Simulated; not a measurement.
Cu: the effect of functional

Crystal: Cu.

```xyz
2
Lattice="1.1936 -3.8952 0.0000 1.1936 3.8952 0.0000 0.0000 0.0000 2.4250" Properties=species:S:1:pos:R:3 pbc="T T T"
Cu    1.1936   -2.8523    1.8187
Cu    1.1936    2.8523    0.6062
```

This isn't the form of Cu at room conditions, which is fcc.

The cell isn't the ideal one: volume scaled by 0.94.

Alike in all runs:

| Quantity | Value |
| --- | --- |
| Program | unnamed code |
| Task | single point |
| Potentials or basis | all-electron LAPW, scalar-relativistic |
| Cutoff | 346 eV (chosen from the basis error) |
| Basis error allowed | 0.001 eV/atom |
| k mesh | 11 × 11 × 11 |
| Occupations | fermi-dirac, width 0.05 eV |
| Spin | no spin polarisation |

| functional | pressure (GPa) | largest force (eV/Å) |
| --- | --- | --- |
| LDA | 2.2 | 0.04 |
| PBEsol | ? | ? |
| r2SCAN | 10.8 | 0.09 |

Q: What does the run with functional PBEsol give?

A: Pressure 9.0 GPa; largest force 0.08 eV/Å.

Time and hardware: 3 timed runs behind this (inputs of 2 atoms) took 80 s to 1.8 min of wall time each, on one thread of Intel Xeon at 2.5 GHz (Skylake/Cascade Lake). The hosts were shared, and the program was a development build.
